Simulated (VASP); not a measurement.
**A VASP 6.6.1 single-point calculation on LiHF2**

INCAR

```
ISMEAR = -1
PREC = Accurate
SIGMA = 0.02
ENCUT = 520
IBRION = -1
NBANDS = 17
LCHARG = .FALSE.
EDIFF = 0.0001
NSW = 0
LWAVE = .FALSE.
GGA = PE
ISIF = 2
LASPH = .TRUE.
ISPIN = 2
MAGMOM = 2 2 2 -2
NELM = 80
LREAL = .FALSE.
```

KPOINTS

```
KPOINTS created by Atomic Simulation Environment
0
Gamma
10 10 6
0 0 0
```

POSCAR

```
Li H  F
 1.0000000000000000
     2.4615909196999999   -1.4284334511000001   -0.2500971740000000
     2.4615909196999999    1.4284334511000001   -0.2500971740000000
    -2.8490365447000001    0.0000000000000000    4.5594951999999997
 Li  H   F
   1   1   2
Cartesian
  0.0000000000000000  0.0000000000000000  0.0000000000000000
 -1.4245182723499998  0.0000000000000000  2.2797475999999999
 -1.3091998130710529  0.0000000000000000  3.3936635646604252
  3.3833451077710519 -0.0000000000000000  0.6656372873395755
```

The recommended PBE PAW datasets give the neutral cell 18 valence electrons.

Command

```
mpirun -np 1 vasp_std
```

OSZICAR

```
N       E                     dE             d eps       ncg     rms          rms(c)
DAV:   1     0.966310757247E+02    0.96631E+02   -0.10024E+04 11856   0.107E+03
DAV:   2     0.319449106305E+00   -0.96312E+02   -0.93705E+02 15203   0.260E+02
DAV:   3    -0.328831386857E+01   -0.36078E+01   -0.35859E+01 14567   0.446E+01
DAV:   4    -0.339720014203E+01   -0.10889E+00   -0.10879E+00 14154   0.836E+00
DAV:   5    -0.340071281330E+01   -0.35127E-02   -0.35124E-02 14277   0.117E+00    0.297E+01
DAV:   6    -0.162668127180E+02   -0.12866E+02   -0.30289E+01 16640   0.340E+01    0.108E+01
DAV:   7    -0.180045546668E+02   -0.17377E+01   -0.22153E+00 16668   0.117E+01    0.249E+00
DAV:   8    -0.180483736323E+02   -0.43819E-01   -0.11950E-01 14547   0.324E+00    0.121E+00
DAV:   9    -0.180548585059E+02   -0.64849E-02   -0.15714E-02 13593   0.142E+00    0.387E-01
DAV:  10    -0.180579715384E+02   -0.31130E-02   -0.43068E-03 13642   0.630E-01    0.153E-01
DAV:  11    -0.180588655931E+02   -0.89405E-03   -0.57352E-04 13082   0.235E-01    0.621E-02
DAV:  12    -0.180590476270E+02   -0.18203E-03   -0.99654E-05 11091   0.947E-02    0.282E-02
DAV:  13    -0.180591180350E+02   -0.70408E-04   -0.50881E-05  9269   0.655E-02
   1 F= -.18059118E+02 E0= -.18059118E+02  d E =-.272684E-12  mag=     0.0000
```

It converged. Results: pressure 11.6 GPa; largest force 0.16 eV/Å; magnetic moment of the cell 0.00 μB.

On sound settings PBE gives a gap of 8.85 eV on its mesh and a pressure of 11.6 GPa for the intended cell.

The run took about 2.5 min on one core of a shared host (Intel Xeon Platinum 8488C) and held 0.26 GiB at most.
